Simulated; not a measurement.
Start of a relaxation, 1 H2S a cell, flat, over a top Ge site (Ge, Fd-3m (No. 227), (1 1 1) face):

```yaml
crystal:
  lattice:
    - [8.06015, 0.00000, 0.00000]
    - [-4.03007, 6.98029, 0.00000]
    - [0.00000, 0.00000, 22.11318]
  atoms:
    - { symbol: Ge, position: [0.66667, 0.33333, 0.36178] }
    - { symbol: Ge, position: [0.66667, 0.83333, 0.36178] }
    - { symbol: Ge, position: [0.16667, 0.33333, 0.36178] }
    - { symbol: Ge, position: [0.16667, 0.83333, 0.36178] }
    - { symbol: Ge, position: [0.50000, 0.50000, 0.39898] }
    - { symbol: Ge, position: [0.50000, 0.00000, 0.39898] }
    - { symbol: Ge, position: [0.00000, 0.50000, 0.39898] }
    - { symbol: Ge, position: [0.00000, 0.00000, 0.39898] }
    - { symbol: Ge, position: [0.00000, 0.50000, 0.51619] }
    - { symbol: Ge, position: [0.00000, 0.00000, 0.51619] }
    - { symbol: Ge, position: [0.50000, 0.50000, 0.51619] }
    - { symbol: Ge, position: [0.50000, 0.00000, 0.51619] }
    - { symbol: Ge, position: [0.83333, 0.66667, 0.55142] }
    - { symbol: Ge, position: [0.83333, 0.16667, 0.55142] }
    - { symbol: Ge, position: [0.33333, 0.66667, 0.55142] }
    - { symbol: Ge, position: [0.33333, 0.16667, 0.55142] }
    - { symbol: S, position: [0.83333, 0.66667, 0.68980] }
    - { symbol: H, position: [0.78458, 0.47287, 0.68980] }
    - { symbol: H, position: [0.63962, 0.61821, 0.68980] }
```

All numbers below come from an electronic-structure code, DFT PBE+D3(BJ), scalar-relativistic, plane waves, PAW. Cutoff 420 eV; k points 3×3×1 on the computed 19-atom cell (Γ-centred); Gaussian smearing, width 0.10 eV; no spin polarisation. The cell repeats along c with a dipole correction in the vacuum.

Atoms 1, 2, 3, 4, 5, 6, 7, 8 (counted from 1) are held. The cell is fixed. Force threshold 0.04 eV/Å.

Question: Where does it end?

Answer: The energy falls by 0.467 eV in 23 steps, to:

```yaml
crystal:
  lattice:
    - [8.06015, 0.00000, 0.00000]
    - [-4.03007, 6.98029, 0.00000]
    - [0.00000, 0.00000, 22.11318]
  atoms:
    - { symbol: Ge, position: [0.66667, 0.33333, 0.36178] }
    - { symbol: Ge, position: [0.66667, 0.83333, 0.36178] }
    - { symbol: Ge, position: [0.16667, 0.33333, 0.36178] }
    - { symbol: Ge, position: [0.16667, 0.83333, 0.36178] }
    - { symbol: Ge, position: [0.50000, 0.50000, 0.39898] }
    - { symbol: Ge, position: [0.50000, 0.00000, 0.39898] }
    - { symbol: Ge, position: [0.00000, 0.50000, 0.39898] }
    - { symbol: Ge, position: [0.00000, 0.00000, 0.39898] }
    - { symbol: Ge, position: [0.10299, 0.67183, 0.50095] }
    - { symbol: Ge, position: [0.10004, 0.19785, 0.49974] }
    - { symbol: Ge, position: [0.57691, 0.67969, 0.49822] }
    - { symbol: Ge, position: [0.60089, 0.20387, 0.49491] }
    - { symbol: Ge, position: [0.92612, 0.84598, 0.51974] }
    - { symbol: Ge, position: [0.91905, 0.34155, 0.54577] }
    - { symbol: Ge, position: [0.43572, 0.86849, 0.54065] }
    - { symbol: Ge, position: [0.42670, 0.34930, 0.54482] }
    - { symbol: S, position: [0.84050, 0.74009, 0.64372] }
    - { symbol: H, position: [0.69076, 0.56729, 0.62520] }
    - { symbol: H, position: [0.72566, 0.81852, 0.64385] }
```

The end is the local minimum or symmetric point that this start leads to. Slab atoms move by up to 1.5 Å, so the face has restacked or been rebuilt, and the fall in energy includes that. The slab is only 4.1 Å thick, so the energy isn't converged with thickness.

Cost: 1 run of about 31 core-minutes, on Intel Xeon 6975P-C (Granite Rapids) (shared hosts).